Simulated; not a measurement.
**Deforming CdTe**

```
CELL_PARAMETERS angstrom
3.06529 -3.09461 0.00000
3.06529 3.09461 0.00000
0.00000 0.00000 6.09065
ATOMIC_POSITIONS crystal
Cd 0.27703 0.72297 0.75000
Cd 0.72297 0.27703 0.25000
Te 0.76614 0.23386 0.75000
Te 0.23386 0.76614 0.25000
```

Atoms are numbered in the order listed.

Conventional cell: a = 6.131 Å, b = 6.189 Å, c = 6.091 Å, α = 90.00°, β = 90.00°, γ = 90.00°. Cd (atom 1) is surrounded by 6 Te at 3.03 to 3.16 Å. Te (atom 3) is surrounded by 6 Cd at 3.03 to 3.16 Å.

The cell is the one relaxed in the Materials Project (mp-1066480), not relaxed further here; entries there can be hypothetical.

No spin–orbit coupling, which matters for the heavy atoms here.

Computed with DFT, PBEsol, all-electron LAPW, scalar-relativistic.

Settings: a Γ-centred 9×9×6 k mesh, Fermi–Dirac smearing of 0.05 eV, basis error target 1 meV/atom, no spin polarisation.

The unchanged cell is at -3.21 GPa.

In a metal, stresses and small energies carry noise from the k mesh.

x, y and z are the Cartesian axes of the cell as listed; fractional coordinates follow a strain, and an engineering shear is twice the off-diagonal strain component.

(1) With this change (equal xy, yz and zx engineering shear strains of -3 %), what becomes of the energy and stress and forces?

(2) With this change (equal xy, yz and zx engineering shear strains of -1 %), what becomes of the energy and stress?

(3) With this change (equal xy, yz and zx engineering shear strains of +2 %), what becomes of the energy and stress?

With equal xy, yz and zx engineering shear strains of -2 %: energy change +2 meV/atom; stress change (xx, yy, zz, yz, xz, xy) 0.01, 0.01, 0.00, 0.33, 0.32, 0.30 GPa, compression positive.

With equal xy, yz and zx engineering shear strains of +1 %: energy change under 1 meV/atom; stress change (xx, yy, zz, yz, xz, xy) 0.00, 0.00, 0.00, -0.16, -0.16, -0.15 GPa, compression positive.

(4) With this change (equal xy, yz and zx engineering shear strains of +3 %), what becomes of the energy and stress?

## Answers

(1) Energy change +3 meV/atom; stress change (xx, yy, zz, yz, xz, xy) 0.03, 0.02, 0.01, 0.49, 0.48, 0.46 GPa, compression positive; change of the force on Te3 (0.005, -0.001, -0.010) eV/Å.

(2) Energy change under 1 meV/atom; stress change (xx, yy, zz, yz, xz, xy) 0.00, 0.00, 0.00, 0.16, 0.16, 0.15 GPa, compression positive.

(3) Energy change +1 meV/atom; stress change (xx, yy, zz, yz, xz, xy) 0.02, 0.01, 0.00, -0.32, -0.31, -0.30 GPa, compression positive.

(4) Energy change +3 meV/atom; stress change (xx, yy, zz, yz, xz, xy) 0.03, 0.02, 0.01, -0.49, -0.48, -0.46 GPa, compression positive.

Timing: 7 timed runs behind this (inputs of 4 atoms) took 62 s to 3.1 min of wall time each (median 2.7 min), on one thread of various Intel Xeon processors. Launch command: `dft run input.yaml --threads 1 --pin off --max-ram 6144MiB --backend cpu --events-out ev --progress --plain --runs-dir out`. The hosts were shared, so the times are rough. The program was a development build.
